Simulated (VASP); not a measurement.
## NiO2: single point with PBE+D3(BJ)

The system is NiO2.

```
Ni O
1.0
     2.43686   -1.40644    0.00111
     2.43686    1.40644    0.00111
    -1.60470    0.00000    4.49391
Ni O
1 2
Direct
  0.00000 0.00000 0.00000
  0.73559 0.73559 0.20982
  0.26441 0.26441 0.79018
```

```json
{
 "Program": "VASP 6.6.1",
 "Task": "single point",
 "Functional": "PBE",
 "Dispersion": "D3(BJ)",
 "Potentials or basis": "VASP PAW PBE potentials, release 64 (Ni, O)",
 "Cutoff": "520 eV",
 "k mesh": "8 × 8 × 4",
 "Occupations": "gaussian, width 0.1 eV",
 "Spin": "no spin polarisation",
 "Dipole correction": "no",
 "Further INCAR settings": "ALGO = Normal; EDIFF = 1e-06; NBANDS = 18"
}
```

* Pressure: 0.7 GPa
* Largest force: 0.048 eV/Å
* Band gap on the k mesh: 0.92 eV, indirect (least direct gap 1.12 eV)
* Dispersion energy per atom: -0.157 eV

Forces on the atoms (eV/Å):
```
Ni   0.000  0.000  0.000
O    0.007  0.000  0.048
O   -0.007  0.000 -0.048
```

Stress tensor (GPa, compression positive):
```
0.81 0.00 0.04
0.00 0.96 0.00
0.04 0.00 0.26
```

Levels at points of the mesh, in eV from the valence-band top:
```
           k point  band 9  band 10  band 11  band 12  band 13  band 14
(0.00, 0.00, 0.00)   -1.01    -0.57    -0.40     2.18     2.18     7.82
(0.50, 0.00, 0.00)   -1.78    -1.64    -1.02     1.39     2.04    12.98
(0.50, 0.50, 0.00)   -1.70    -1.61    -1.13     1.71     2.15    11.99
(0.00, 0.00, 0.50)   -1.08    -1.07    -0.13     2.22     2.22     9.92
(0.50, 0.00, 0.50)   -1.70    -1.59    -1.13     1.70     2.15    11.98
(0.50, 0.50, 0.50)   -1.78    -1.64    -1.03     1.38     2.05    13.01
```

Run time: 16 s on 1 thread of Intel(R) Xeon(R) 6975P-C (Granite Rapids), with other jobs on the host, peak memory 0.18 GiB.

A k mesh can miss the band edges. Spin polarisation is off, so any magnetic state and its effect on volume and gap are missing.
